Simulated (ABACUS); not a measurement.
A run of ABACUS 3.10.1:

File INPUT:

```
INPUT_PARAMETERS
suffix              AlAs
calculation         nscf
basis_type          pw
pseudo_dir          ./
symmetry            -1
dft_functional      pbesol
ecutwfc             40.0
pseudo_rcut         10
nspin               1
nbands              14
ks_solver           dav
smearing_method     fd
smearing_sigma      0.00367493
scf_thr             1e-08
scf_nmax            100
mixing_type         broyden
mixing_beta         0.7
ecutrho             320.0
init_chg            file
pw_diag_thr         1e-07
out_band            1
kpar                4
```

Contents of STRU:

```
ATOMIC_SPECIES
As 74.9216 as_pbe_v1.uspp.F.UPF
Al 26.9815 al_pbe_v1.uspp.F.UPF

LATTICE_CONSTANT
1.8897261246

LATTICE_VECTORS
0.0000000000 2.8304000000 2.8304000000
2.8304000000 0.0000000000 2.8304000000
2.8304000000 2.8304000000 0.0000000000

ATOMIC_POSITIONS
Direct

As
0.0
1
0.7500000000 0.7500000000 0.7500000000 1 1 1

Al
0.0
1
0.0000000000 0.0000000000 0.0000000000 1 1 1
```

KPT

```
K_POINTS
12
Line
0.00000000 0.00000000 0.00000000 10 // G
0.50000000 0.00000000 0.50000000 10 // X
0.50000000 0.25000000 0.75000000 10 // W
0.37500000 0.37500000 0.75000000 10 // K
0.00000000 0.00000000 0.00000000 10 // G
0.50000000 0.50000000 0.50000000 10 // L
0.62500000 0.25000000 0.62500000 10 // U
0.50000000 0.25000000 0.75000000 10 // W
0.50000000 0.50000000 0.50000000 10 // L
0.37500000 0.37500000 0.75000000 1 // K
0.62500000 0.25000000 0.62500000 10 // U
0.50000000 0.00000000 0.50000000 1 // X
```

Potentials or basis: GBRV ultrasoft 1.5 PBE, plane waves.

The run is started by

```console
$ OMP_NUM_THREADS=1 mpirun -np 4 abacus > log
```

Hardware: 4 MPI ranks on Intel(R) Xeon(R) Platinum 8488C (Sapphire Rapids) (shared host).

Estimate the wall time of this run.

It took 4.2 s on 4 MPI ranks on Intel(R) Xeon(R) Platinum 8488C (Sapphire Rapids), on a shared host, peak memory 0.64 GiB a rank. Counts: scf iterations 1, k points 102, bands 14, ranks 4.
